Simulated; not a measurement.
ZrS₂: clamped-ion strain scan

The calculation used DFT PBE, scalar-relativistic, plane waves, PAW. Settings: plane waves to 420 eV, k-mesh 12×12×6 (Γ-centred), Gaussian smearing 0.05 eV. No spin polarisation. Energies are free energies at this smearing, counted from the undisturbed cell; pressure is positive in compression.

The starting cell (as given, not relaxed at this level; it stands at 3.0 GPa):

```yaml
crystal:
  lattice:
    - [3.63000, 0.00000, 0.00000]
    - [-1.81500, 3.14367, 0.00000]
    - [0.00000, 0.00000, 5.85000]
  atoms:
    - { symbol: Zr, position: [0.00000, 0.00000, 0.00000] }
    - { symbol: S, position: [0.33333, 0.66667, 0.24920] }
    - { symbol: S, position: [0.66667, 0.33333, 0.75080] }
```

The cell holds layers and no dispersion correction was added, so their binding is poorly described.

The cell is strained by ε times the Voigt pattern (0, 0, 0, 0, 0, 1) (xx, yy, zz, yz, xz, xy; engineering shear) with fractional coordinates fixed.

```tsv
ε	ΔE (meV/atom)
-0.0400	7.2
-0.0200	1.8
0.0000	0.0
0.0050	0.1
0.0100	0.4
0.0150	1.0
0.0250	2.8
0.0300	4.0
0.0350	5.5
```

Question: Predict the gap on the mesh (eV) at each point.

Answer:
```
      ε  gap on the mesh (eV)
-0.0400                  0.74
-0.0200                  0.77
 0.0000                  0.80
 0.0050                  0.79
 0.0100                  0.78
 0.0150                  0.78
 0.0250                  0.76
 0.0300                  0.75
 0.0350                  0.75
```

Cost: 9 runs of about 3.2 core-minutes in all, on Arm Neoverse V1 (shared hosts).